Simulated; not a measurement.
Input of a run:

The input input.yaml:

```yaml
crystal:
  lattice: { a: 3.70732096, b: 3.70732096, c: 6.11400217, alpha: 90.0, beta: 90.0, gamma: 120.0 }
  space_group: 186
  setting: { hermann_mauguin: P63mc }
  reduce_to_primitive: true
  atoms:
    - { symbol: As, position: [0.6666666667, 0.3333333333, 0.8740159] }
    - { symbol: Ga, position: [0.6666666667, 0.3333333333, 0.4999841] }
kpoints:
  mp_grid: { kspacing: 0.25 }
scf:
  occupations: { method: fixed }
hamiltonian:
  xc: { exchange: revpbe, correlation: lda }
  pseudopotentials:
    kind: all_electron
    lapw: { basis_error: 0.002 }
    dirac_shells: { As: ["3p"], Ga: ["3p"] }
output:
  forces: true
  stress: true
  eigenvalues: true
  dos: { projected: false, de: 0.2, e_range: [-10, 6] }
```

Potentials or basis: all-electron LAPW, inner shells corrected to Dirac's equation.

The run is started by

```bash
$ dft run input.yaml --threads 2 --pin off --max-ram 6144MiB --backend cpu --events-out ev --progress --plain --runs-dir out
```

(1) Predict the pressure.

(2) Estimate the largest force.

(3) What does it give for the band gap on the k mesh?

Results:

(1) 39.3 GPa.

(2) 0.137 eV/Å.

(3) 1.34 eV, indirect (least direct gap 1.44 eV).

Run time: the run behind this (4 atoms in its input) took 17 s of wall time on 2 threads of Intel Xeon 6975P-C (Granite Rapids), with a peak memory of 0.54 GiB. The host was shared with other jobs. The program was a development build.
